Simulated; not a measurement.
**Al2O3: frozen normal mode**

Method: DFT r2SCAN, scalar-relativistic, plane waves, PAW. Settings: plane waves to 500 eV, k-mesh 12×12×12 (Γ-centred), Gaussian smearing 0.05 eV. No spin polarisation. Energies are free energies at this smearing, counted from the undisturbed cell; pressure is positive in compression.

Zero of the scan (relaxed at this level; this form isn't the usual structure):

```
Al O
1.0
     1.50139    0.86683    5.78003
    -1.50139    0.86683    5.78003
     0.00000   -1.73366    5.78003
Al O
2 3
Direct
  0.80695 0.80695 0.80695
  0.30668 0.30668 0.30668
  0.97195 0.97195 0.97195
  0.41787 0.41787 0.41787
  0.19355 0.19355 0.19355
```

A zone-centre mode of this cell is frozen in: each atom moves by x times its row below, so x is the largest displacement.
```
atom ux uy uz
 Al1  0.000   0.005  0.000
 Al2  0.000  -0.564  0.000
  O3  0.000   1.000  0.000
  O4  0.000  -0.034  0.000
  O5  0.000  -0.022  0.000
```

Over the sampled range (-0.1200 to 0.0900), is the undisturbed cell the lowest point?

Yes, every other sampled point lies higher. The harmonic wavenumber of this mode is 863 cm⁻¹ (no LO–TO term).

Does the gap on the k-mesh survive along the scan?

It is 5.07 eV at the start and stays between 5.00 and 5.07 eV.

The scan:

| x (Å) | ΔE (meV/cell) |
| --- | --- |
| -0.1200 | 384.0 |
| -0.0600 | 107.7 |
| 0.0000 | 0.0 |
| 0.0300 | 32.3 |
| 0.0900 | 333.0 |

Cost: 5 runs of about 4.5 core-minutes in all, on Intel Xeon Platinum 8259CL (Skylake/Cascade Lake) (shared hosts).